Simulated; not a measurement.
Input and command of a calculation (plane waves; scalar-relativistic PAW potentials unless the input names others):

```yaml
crystal:
  lattice:
    - [5.420763907, 0.0, 0.0]
    - [0.0, -5.420763907, 0.0]
    - [0.0, 0.0, -5.420763907]
  atoms:
    - { symbol: Ca, position: [0.0026439312, 0.0058532504, -0.0032596917], spin: 2.0 }
    - { symbol: Ca, position: [0.4846968289, 0.5092545341, -0.0142118404] }
    - { symbol: Ca, position: [0.4750847777, 0.0160357512, 0.5116052299] }
    - { symbol: Ca, position: [0.0105570567, 0.5126604859, 0.4959587397] }
    - { symbol: F, position: [0.2574522141, 0.2515908187, 0.2596502588] }
    - { symbol: F, position: [0.746480634, 0.7490626868, 0.2410237728] }
    - { symbol: F, position: [0.7472470184, 0.251830673, 0.7656296305] }
    - { symbol: F, position: [0.2563138742, 0.7202967243, 0.7514608243] }
    - { symbol: F, position: [0.7525184832, 0.7413750789, 0.7493891365] }
    - { symbol: F, position: [0.2480482524, 0.2550347958, 0.7449068495] }
    - { symbol: F, position: [0.2555448751, 0.7414385698, 0.2477982544] }
    - { symbol: F, position: [0.7634120544, 0.245566631, 0.2500488357] }
basis:
  ecutwfc: 420
kpoints:
  mp_grid: { grid: [4, 4, 4] }
hamiltonian:
  xc: pbesol
scf:
  occupations: { method: gaussian, width: 0.05 }
  max_iter: 75
output:
  forces: true
  eigenvalues: true
  stress: true
```

```bash
dft run input.yaml --threads 1 --pin off --max-ram 2560MiB --backend cpu --events-out ev --progress --plain --runs-dir out
```

What is wrong with this input?

The program refuses it, because of a moment without spin polarisation (crystal.atoms[0].spin: not typed → 2.0). Without that key it is accepted.

Abridged log:
```
Error: inconsistent input (magnetization.spin_polarized): false but per-atom `spin:`, `per_species`, `initial_magnetization`, `magnetic_field`, or `spin_locking` is set
```